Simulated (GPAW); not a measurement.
# Sn (Fd-3m) in GPAW: notebook, part 3 of 3

GPAW 26.7.0. The steps go on from the part before.

### 5 Relaxation of cell and atoms, PBEsol

The input, run.py:

```python
from ase.filters import FrechetCellFilter
from ase.io import read, write
from ase.optimize import BFGS
from gpaw import GPAW, PW, setup_paths

setup_paths.insert(0, '.')

atoms = read('Sn.xyz')

calc = GPAW(mode=PW(600),
            xc='PBEsol',
            kpts={'size': (6, 6, 6), 'gamma': True},
            occupations={'name': 'fermi-dirac', 'width': 0.05},
            nbands=24,
            convergence={'density': 1e-05, 'energy': 1e-05},
            maxiter=150,
            txt='gpaw.txt')
atoms.calc = calc
opt = BFGS(FrechetCellFilter(atoms), trajectory='relax.traj', logfile='-')
done = opt.run(fmax=0.02, steps=60)
calc.write('gs.gpw')
write('result.traj', atoms)
print('Converged:', done)
print('Cell:', atoms.cell.cellpar().round(4))
print('Volume:', round(atoms.get_volume(), 4))
print(atoms.get_scaled_positions().round(5))
```

The input, Sn.xyz:

```xyz
2
Lattice="0.0000000000 3.2333428000 3.2333428000 3.2333428000 0.0000000000 3.2333428000 3.2333428000 3.2333428000 0.0000000000" Properties=species:S:1:pos:R:3 pbc="T T T"
Sn     4.8500142000      4.8500142000      4.8500142000
Sn     3.2333428000      3.2333428000      3.2333428000
```

Potentials or basis: PAW data sets generated in the run's folder for this functional, pw.

On the command line:

```bash
> gpaw-setup -f PBEsol Sn
> OMP_NUM_THREADS=1 python run.py
```

gpaw.txt:

```text
__  _  _
 | _ |_)|_||  |
 |__||  | ||/\| - 26.7.0

Input parameters:
  mode=PW(ecut=600.0),
  convergence={'density': 1e-05, 'energy': 1e-05},
  kpts=MonkhorstPack(size=(6, 6, 6), gamma=True),
  maxiter=150,
  nbands=24,
  occupations=Occupations(name='fermi-dirac', width=0.05),
  xc=XC(name='PBEsol')

Diagonalizing LCAO Hamiltonian
Converting LCAO to pw mode

            Sn

       Sn

Atoms  # Å, Bohr magnetons
|   | symbol |        x |        y |        z |    initial magnetic moments |
|---|--------|----------|----------|----------|-----------------------------|
| 0 |     Sn | 4.850014 | 4.850014 | 4.850014 | ( 0.0000,  0.0000,  0.0000) |
| 1 |     Sn | 3.233343 | 3.233343 | 3.233343 | ( 0.0000,  0.0000,  0.0000) |

Unit cell  # Å
| periodic |        x |        y |        z |  lengths |    angles |
|----------|----------|----------|----------|----------|-----------|
|      yes | 0.000000 | 3.233343 | 3.233343 | 4.572637 | 60.000000 |
|      yes | 3.233343 | 0.000000 | 3.233343 | 4.572637 | 60.000000 |
|      yes | 3.233343 | 3.233343 | 0.000000 | 4.572637 | 60.000000 |

Number of symmetries: 24
Symmetry operations  # r_c * U_cc + t_c -> r_c
|    | kind |            matrix            |
|----|------|------------------------------|
|  0 |  E   |  1, 0, 0,  0, 1, 0,  0, 0, 1 |
|  1 |  σ   |  1, 0, 0,  0, 0, 1,  0, 1, 0 |
|  2 |  σ   |  1, 0,-1,  0, 1,-1,  0, 0,-1 |
|  3 |  C3  |  1, 0,-1,  0, 0,-1,  0, 1,-1 |
|  4 |  C3  |  1,-1, 0,  0,-1, 1,  0,-1, 0 |
|  5 |  σ   |  1,-1, 0,  0,-1, 0,  0,-1, 1 |
|  6 |  σ   |  0, 1, 0,  1, 0, 0,  0, 0, 1 |
|  7 |  C3  |  0, 1, 0,  0, 0, 1,  1, 0, 0 |
|  8 |  C2  |  0, 1,-1,  1, 0,-1,  0, 0,-1 |
|  9 |  S4  |  0, 1,-1,  0, 0,-1,  1, 0,-1 |
| 10 |  C3  |  0, 0, 1,  1, 0, 0,  0, 1, 0 |
| 11 |  σ   |  0, 0, 1,  0, 1, 0,  1, 0, 0 |
| 12 |  S4  |  0, 0,-1,  1, 0,-1,  0, 1,-1 |
| 13 |  C3  |  0, 0,-1,  0, 1,-1,  1, 0,-1 |
| 14 |  S4  |  0,-1, 1,  1,-1, 0,  0,-1, 0 |
| 15 |  C2  |  0,-1, 1,  0,-1, 0,  1,-1, 0 |
| 16 |  C3  |  0,-1, 0,  1,-1, 0,  0,-1, 1 |
| 17 |  S4  |  0,-1, 0,  0,-1, 1,  1,-1, 0 |
| 18 |  S4  | -1, 1, 0, -1, 0, 1, -1, 0, 0 |
| 19 |  C3  | -1, 1, 0, -1, 0, 0, -1, 0, 1 |
| 20 |  C3  | -1, 0, 1, -1, 1, 0, -1, 0, 0 |
| 21 |  S4  | -1, 0, 1, -1, 0, 0, -1, 1, 0 |
| 22 |  σ   | -1, 0, 0, -1, 1, 0, -1, 0, 1 |
| 23 |  C2  | -1, 0, 0, -1, 0, 1, -1, 1, 0 |
[... 143 lines left out ...]
|        ... |               |           |
|          4 |       -16.656 |     2.000 |
|          5 |       -16.335 |     2.000 |
|          6 |       -16.335 |     2.000 |
|          7 |       -16.335 |     2.000 |
|          8 |       -16.326 |     2.000 |
|          9 |       -16.326 |     2.000 |
[... 8 lines left out ...]
|         18 |         9.796 |     0.000 |
|         19 |        12.894 |     0.000 |
|        ... |               |           |
|         23 |        13.183 |     0.000 |

No gap
No difference between direct/indirect transitions

Stress tensor  # eV/Ang^3
|         x |         y |         z |
|-----------|-----------|-----------|
| -0.008264 |  0.000000 |  0.000000 |
|  0.000000 | -0.008264 |  0.000000 |
|  0.000000 |  0.000000 | -0.008264 |

Forces  # eV/Ang
|        x |       y |        z |
|----------|---------|----------|
|  0.00000 | 0.00000 | -0.00000 |  # Sn   0
| -0.00000 | 0.00000 | -0.00000 |  # Sn   1

Interpolating wave functions to new cell

            Sn

       Sn

Atoms  # Å, Bohr magnetons
|   | symbol |        x |        y |        z |    initial magnetic moments |
|---|--------|----------|----------|----------|-----------------------------|
| 0 |     Sn | 4.859701 | 4.859701 | 4.859701 | ( 0.0000,  0.0000,  0.0000) |
| 1 |     Sn | 3.239801 | 3.239801 | 3.239801 | ( 0.0000,  0.0000,  0.0000) |

Unit cell  # Å
| periodic |         x |         y |         z |  lengths |    angles |
|----------|-----------|-----------|-----------|----------|-----------|
|      yes | -0.000000 |  3.239801 |  3.239801 | 4.581770 | 60.000000 |
|      yes |  3.239801 | -0.000000 |  3.239801 | 4.581770 | 60.000000 |
|      yes |  3.239801 |  3.239801 | -0.000000 | 4.581770 | 60.000000 |

Number of symmetries: 24
Symmetry operations  # r_c * U_cc + t_c -> r_c
|    | kind |            matrix            |
|----|------|------------------------------|
|  0 |  E   |  1, 0, 0,  0, 1, 0,  0, 0, 1 |
|  1 |  σ   |  1, 0, 0,  0, 0, 1,  0, 1, 0 |
|  2 |  σ   |  1, 0,-1,  0, 1,-1,  0, 0,-1 |
|  3 |  C3  |  1, 0,-1,  0, 0,-1,  0, 1,-1 |
|  4 |  C3  |  1,-1, 0,  0,-1, 1,  0,-1, 0 |
|  5 |  σ   |  1,-1, 0,  0,-1, 0,  0,-1, 1 |
|  6 |  σ   |  0, 1, 0,  1, 0, 0,  0, 0, 1 |
|  7 |  C3  |  0, 1, 0,  0, 0, 1,  1, 0, 0 |
|  8 |  C2  |  0, 1,-1,  1, 0,-1,  0, 0,-1 |
|  9 |  S4  |  0, 1,-1,  0, 0,-1,  1, 0,-1 |
| 10 |  C3  |  0, 0, 1,  1, 0, 0,  0, 1, 0 |
| 11 |  σ   |  0, 0, 1,  0, 1, 0,  1, 0, 0 |
| 12 |  S4  |  0, 0,-1,  1, 0,-1,  0, 1,-1 |
| 13 |  C3  |  0, 0,-1,  0, 1,-1,  1, 0,-1 |
| 14 |  S4  |  0,-1, 1,  1,-1, 0,  0,-1, 0 |
| 15 |  C2  |  0,-1, 1,  0,-1, 0,  1,-1, 0 |
| 16 |  C3  |  0,-1, 0,  1,-1, 0,  0,-1, 1 |
| 17 |  S4  |  0,-1, 0,  0,-1, 1,  1,-1, 0 |
| 18 |  S4  | -1, 1, 0, -1, 0, 1, -1, 0, 0 |
| 19 |  C3  | -1, 1, 0, -1, 0, 0, -1, 0, 1 |
| 20 |  C3  | -1, 0, 1, -1, 1, 0, -1, 0, 0 |
| 21 |  S4  | -1, 0, 1, -1, 0, 0, -1, 1, 0 |
| 22 |  σ   | -1, 0, 0, -1, 1, 0, -1, 0, 1 |
| 23 |  C2  | -1, 0, 0, -1, 0, 1, -1, 1, 0 |
[... 141 lines left out ...]
|        ... |               |           |
|          4 |       -16.705 |     2.000 |
|          5 |       -16.388 |     2.000 |
|          6 |       -16.388 |     2.000 |
|          7 |       -16.388 |     2.000 |
|          8 |       -16.380 |     2.000 |
|          9 |       -16.380 |     2.000 |
[... 8 lines left out ...]
|         18 |         9.732 |     0.000 |
|         19 |        12.820 |     0.000 |
|        ... |               |           |
|         23 |        13.120 |     0.000 |

No gap
No difference between direct/indirect transitions

Stress tensor  # eV/Ang^3
|         x |         y |         z |
|-----------|-----------|-----------|
| -0.006481 | -0.000000 | -0.000000 |
| -0.000000 | -0.006481 |  0.000000 |
| -0.000000 |  0.000000 | -0.006481 |

Forces  # eV/Ang
|        x |        y |        z |
|----------|----------|----------|
| -0.00000 | -0.00000 |  0.00000 |  # Sn   0
| -0.00000 | -0.00000 | -0.00000 |  # Sn   1

Interpolating wave functions to new cell

            Sn

       Sn

Atoms  # Å, Bohr magnetons
|   | symbol |        x |        y |        z |    initial magnetic moments |
|---|--------|----------|----------|----------|-----------------------------|
| 0 |     Sn | 4.896101 | 4.896101 | 4.896101 | ( 0.0000,  0.0000,  0.0000) |
| 1 |     Sn | 3.264067 | 3.264067 | 3.264067 | ( 0.0000,  0.0000,  0.0000) |

Unit cell  # Å
| periodic |        x |        y |         z |  lengths |    angles |
|----------|----------|----------|-----------|----------|-----------|
|      yes | 0.000000 | 3.264067 |  3.264067 | 4.616088 | 60.000000 |
|      yes | 3.264067 | 0.000000 |  3.264067 | 4.616088 | 60.000000 |
|      yes | 3.264067 | 3.264067 | -0.000000 | 4.616088 | 60.000000 |

Number of symmetries: 24
Symmetry operations  # r_c * U_cc + t_c -> r_c
|    | kind |            matrix            |
|----|------|------------------------------|
|  0 |  E   |  1, 0, 0,  0, 1, 0,  0, 0, 1 |
|  1 |  σ   |  1, 0, 0,  0, 0, 1,  0, 1, 0 |
|  2 |  σ   |  1, 0,-1,  0, 1,-1,  0, 0,-1 |
|  3 |  C3  |  1, 0,-1,  0, 0,-1,  0, 1,-1 |
|  4 |  C3  |  1,-1, 0,  0,-1, 1,  0,-1, 0 |
|  5 |  σ   |  1,-1, 0,  0,-1, 0,  0,-1, 1 |
|  6 |  σ   |  0, 1, 0,  1, 0, 0,  0, 0, 1 |
|  7 |  C3  |  0, 1, 0,  0, 0, 1,  1, 0, 0 |
|  8 |  C2  |  0, 1,-1,  1, 0,-1,  0, 0,-1 |
|  9 |  S4  |  0, 1,-1,  0, 0,-1,  1, 0,-1 |
| 10 |  C3  |  0, 0, 1,  1, 0, 0,  0, 1, 0 |
| 11 |  σ   |  0, 0, 1,  0, 1, 0,  1, 0, 0 |
| 12 |  S4  |  0, 0,-1,  1, 0,-1,  0, 1,-1 |
| 13 |  C3  |  0, 0,-1,  0, 1,-1,  1, 0,-1 |
| 14 |  S4  |  0,-1, 1,  1,-1, 0,  0,-1, 0 |
| 15 |  C2  |  0,-1, 1,  0,-1, 0,  1,-1, 0 |
| 16 |  C3  |  0,-1, 0,  1,-1, 0,  0,-1, 1 |
| 17 |  S4  |  0,-1, 0,  0,-1, 1,  1,-1, 0 |
| 18 |  S4  | -1, 1, 0, -1, 0, 1, -1, 0, 0 |
| 19 |  C3  | -1, 1, 0, -1, 0, 0, -1, 0, 1 |
| 20 |  C3  | -1, 0, 1, -1, 1, 0, -1, 0, 0 |
| 21 |  S4  | -1, 0, 1, -1, 0, 0, -1, 1, 0 |
| 22 |  σ   | -1, 0, 0, -1, 1, 0, -1, 0, 1 |
| 23 |  C2  | -1, 0, 0, -1, 0, 1, -1, 1, 0 |
[... 142 lines left out ...]
|        ... |               |           |
|          4 |       -16.883 |     2.000 |
|          5 |       -16.585 |     2.000 |
|          6 |       -16.585 |     2.000 |
|          7 |       -16.585 |     2.000 |
|          8 |       -16.579 |     2.000 |
|          9 |       -16.579 |     2.000 |
[... 8 lines left out ...]
|         18 |         9.497 |     0.000 |
|         19 |        12.546 |     0.000 |
|        ... |               |           |
|         23 |        12.887 |     0.000 |

No gap
No difference between direct/indirect transitions

Stress tensor  # eV/Ang^3
|         x |         y |         z |
|-----------|-----------|-----------|
| -0.000219 | -0.000000 |  0.000000 |
| -0.000000 | -0.000219 |  0.000000 |
|  0.000000 |  0.000000 | -0.000219 |

Forces  # eV/Ang
|        x |        y |        z |
|----------|----------|----------|
| -0.00000 | -0.00000 | -0.00000 |  # Sn   0
|  0.00000 |  0.00000 |  0.00000 |  # Sn   1

# Writing to gs.gpw (mode='')
```

Wall time 28 s (1 thread of Intel Xeon 6975P-C (Granite Rapids), shared host); peak memory 0.19 GiB.

Results:

```yaml
Free_energy: -8.8603 eV
Relaxed_volume: 34.78 Å³/atom
Relaxed_cell: a = 4.616 Å, b = 4.616 Å, c = 4.616 Å, α = 60.00°, β = 60.00°, γ = 60.00°
Space_group_after_relaxing_to_0.05_Å: Fd-3m (No. 227)
Energy_gained_by_relaxing: 4.1 meV/atom
Ionic_steps: 3
Pressure_after_relaxing: 0.0 GPa
Band_gap_on_the_k_mesh: none (metal or under the smearing width)
```

Step by step:
| step | energy change (eV) | largest force (eV/Å) | pressure (GPa) | volume (Å³) |
| --- | --- | --- | --- | --- |
| 1 | 0.0000 | 0.0000 | 1.32 | 67.61 |
| 2 | -0.0030 | 0.0000 | 1.04 | 68.01 |
| 3 | -0.0082 | 0.0000 | 0.04 | 69.55 |

Final structure:
```
Sn
1.0
     0.00000    3.26407    3.26407
     3.26407    0.00000    3.26407
     3.26407    3.26407    0.00000
Sn
2
Direct
  0.75000 0.75000 0.75000
  0.50000 0.50000 0.50000
```

Caveat: the real-space grid changes only in steps as the cell moves.

### 6 The runs side by side

```csv
level,potentials or basis,eigensolver,gap on the mesh (eV),pressure (GPa),relaxed volume (Å³/atom)
BLYP,"PAW data sets generated in the run's folder for this functional, pw",davidson,none,0.0,39.34
r2SCAN,"GPAW PAW data sets (gpaw-data 1.2.1), pw",-,none,0.1,35.25
AM05,"PAW data sets generated in the run's folder for this functional, pw",-,none,0.1,35.05
PBEsol,"PAW data sets generated in the run's folder for this functional, pw",-,none,0.0,34.78
```

Alike in all rows: task relaxation of cell and atoms; no spin polarisation; cell relaxed; k mesh 6 × 6 × 6; cutoff (eV) 600; smearing fermi-dirac 0.05 eV.

Caveats: the real-space grid changes only in steps as the cell moves; the volume moved by over 15 % at a fixed basis, so the end points are rough (some runs); the PAW data sets were made with another functional, which shifts forces and pressure a little (some runs).

Total energies depend on the potentials used, so only differences within one code and one set of settings carry meaning.
